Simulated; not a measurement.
SiO₂: ideal shear of a crystal plane

All numbers below come from DFT r2SCAN, scalar-relativistic, plane waves, PAW. The runs took a 500 eV cutoff, a Γ-centred 5×5×2 mesh and Gaussian smearing (0.05 eV). No spin polarisation. Energies are free energies at this smearing, counted from the undisturbed cell; pressure is positive in compression.

Reference structure (relaxed at this level; this form isn't the usual structure):

```
Si O
1.0
    -5.05968    0.00000    0.00000
    -2.52984   -4.38181    0.00000
     0.00000    0.00000   11.08217
Si O
6 12
Direct
  0.50000 0.50000 0.79167
  0.50000 0.50000 0.29167
  0.00000 0.50000 0.95833
  0.00000 0.50000 0.45833
  0.50000 0.00000 0.62500
  0.50000 0.00000 0.12500
  0.20825 0.20825 0.04167
  0.20825 0.20825 0.54167
  0.79175 0.41650 0.87500
  0.79175 0.41650 0.37500
  0.41650 0.79175 0.70833
  0.41650 0.79175 0.20833
  0.79175 0.79175 0.04167
  0.79175 0.79175 0.54167
  0.20825 0.58350 0.87500
  0.20825 0.58350 0.37500
  0.58350 0.20825 0.70833
  0.58350 0.20825 0.20833
```

The cut lies on the cell's a–b face, a (0 0 1) plane (indices in the standard cell, whose axes needn't be the Cartesian ones shown) of area 22.17 Å², between layers 0.92 Å apart. Vector c is tilted by f times 1·a + 0·b (length 5.060 Å) with the atoms' Cartesian places fixed: one unrelaxed fault a cell. The traction is dγ/du, the slope of γ against the slip u in Å. Some rows repeat others by symmetry and weren't run.

| f | γ (mJ/m²) | traction (GPa) |
| --- | --- | --- |
| 0.0000 | 0 | 0.0 |
| 0.1000 | 910 | 34.4 |
| 0.2000 | 3229 | 53.4 |
| 0.3000 | 5807 | 43.4 |
| 0.4000 | 7343 | 17.6 |
| 0.5000 | 7754 | 0.0 |
| 0.6000 | 7343 | -17.6 |
| 0.7000 | 5807 | -43.4 |
| 0.8000 | 3229 | -53.4 |
| 0.9000 | 910 | -34.4 |

Read off the first barrier and the stress needed to climb it, and compare with Frenkel's sinusoid.

The first sampled maximum lies at f = 0.500, a slip of 2.53 Å, with γ ≈ 7754 mJ/m², which stands in for the unstable fault energy γ_us, and the steepest sampled slope before it is 53.4 GPa. A sinusoid γ = γ_us sin²(πu/λ) with its maximum there has λ = 5.06 Å and a largest slope πγ_us/λ = 48.1 GPa (1 mJ/m² per Å = 0.01 GPa).

Is there a metastable fault on this line?

Apart from points where γ returns to about zero, no local minimum shows among the samples, so at this sampling the line offers no fault for a dislocation to split on; a fault can still lie off the line.

The cut is rigid; relaxing the faces lowers these energies and usually the stresses.

The gap closes along the scan, which can put kinks into the curve.

Cost: 6 runs of about 6.3 core-minutes in all, on Oxide Virtual Turin-like Processor (Zen 5) (shared hosts).